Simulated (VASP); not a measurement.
Crystal: HfCo.

```
CELL_PARAMETERS angstrom
1.58300 -4.69880 0.00000
1.58300 4.69880 0.00000
0.00000 0.00000 4.18000
ATOMIC_POSITIONS crystal
Hf 0.14052 0.85948 0.25000
Hf 0.85948 0.14052 0.75000
Co 0.41517 0.58483 0.25000
Co 0.58483 0.41517 0.75000
```

The cell comes from a database or a generator and needn't be the stable form of this composition.

Base run:

```yaml
Program: VASP 6.6.1
Functional: LDA
Potentials_or_basis: VASP PAW LDA potentials, release 64 (Hf_pv, Co)
Cutoff: 520 eV
k_mesh: 7 × 7 × 5
Occupations: fermi-dirac, width 0.05 eV
Spin: collinear spin, antiferromagnetic start
Starting_moments: "[0.0, 0.0, 2.0, -2.0] μB"
Hubbard_terms: Co d U = 4 eV, Hf d U = 4 eV
```

Its results: band gap on the k mesh none (metal or under the smearing width); pressure 1.1 GPa; net moment 0.00 μB per cell; site moments Hf +0.06, -0.06; Co +0.88, -0.88 μB; largest force 0.112 eV/Å.

Problem. The run is repeated on the same cell with these changes: hubbard terms from Co d U = 4 eV, Hf d U = 4 eV to Co d U = 8 eV, Hf d U = 8 eV. What comes out?

Solution. Band gap on the k mesh none (metal or under the smearing width); pressure 24.1 GPa; net moment 0.00 μB per cell; site moments Hf +0.06, -0.06; Co +1.68, -1.68 μB; largest force 0.422 eV/Å.

Caveats: the U is typed as a test and isn't derived for this compound.

Of two timed runs behind this (LDA+U single point; inputs of 4 atoms), the shorter needed 3.6 min of wall time and the longer 4.5 min, on one MPI rank of AMD EPYC 9R45 (Zen 5). Launch command: `mpirun -np 1 vasp_std > vasp.out`. The hosts were shared with other jobs, which can slow a run.
